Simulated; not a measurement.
Below is a relaxed structure of Ti2Ga3. It was relaxed at this level from a cell as deposited in COD.

These are results of DFT PBE, scalar-relativistic, plane waves, PAW, not measurements. Cutoff 420 eV, Γ-centred mesh, Gaussian smearing, no spin polarisation.

```
Ti Ga
1.0
     6.30041    0.00000    0.00000
     0.00000    6.30041    0.00000
     0.00000    0.00000    3.99813
Ti Ga
4 6
Direct
  0.30343 0.12702 0.50000
  0.87298 0.30343 0.50000
  0.69657 0.87298 0.50000
  0.12702 0.69657 0.50000
  0.00000 0.00000 0.00000
  0.50000 0.50000 0.50000
  0.18254 0.39557 0.00000
  0.60443 0.18254 0.00000
  0.81746 0.60443 0.00000
  0.39557 0.81746 0.00000
```

The zero of energy is the elements' standard structures at the same level; no fitted shifts are applied.

Q: Find its symmetry and describe it.

A: P4/m (No. 83), with Ti and Ga ordered on fcc sites. Conventional cell: a = 6.300 Å, c = 3.998 Å. Ti has 9 Ga at 2.66–2.88 Å and 3 Ti at 2.93–2.95 Å; around Ga on a site of symmetry 4/m lie 4 Ga at 2.74 Å and 8 Ti at 2.88 Å; Ga on a second site of symmetry 4/m is surrounded by 4 Ti at 2.66 Å and 8 Ga at 2.90 Å; Ga on a site of symmetry m is surrounded by 6 Ga at 2.65–2.98 Å and 6 Ti at 2.73–2.85 Å.

Q: What is its formation energy per atom?

A: −0.46 eV/atom. Whether it is stable depends on the other phases of the system, which aren't compared here.

Q: Is it a metal?

A: Yes, bands cross the Fermi level on the 6×6×10 mesh.

The last run used a 6×6×10 mesh (in the run's order of axes) for its 10-atom cell and Gaussian smearing of 0.10 eV. A later test with randomly moved atoms came back to the same energy, though modes that don't fit the test's cell weren't probed.

Wall times with 10 atoms in the input, where recorded: PBE single point (2 runs), 7.4 to 31 s each; PBE cell relaxation, 2.5 min. They ran on one thread of Intel Xeon 6975P-C (Granite Rapids). Launch command: `dft run input.yaml --threads 1 --pin off --max-ram 2560MiB --backend cpu --events-out ev --progress --plain --runs-dir out`. Each time covers all that its run computed. The hosts were shared with other jobs. The program was a development build.
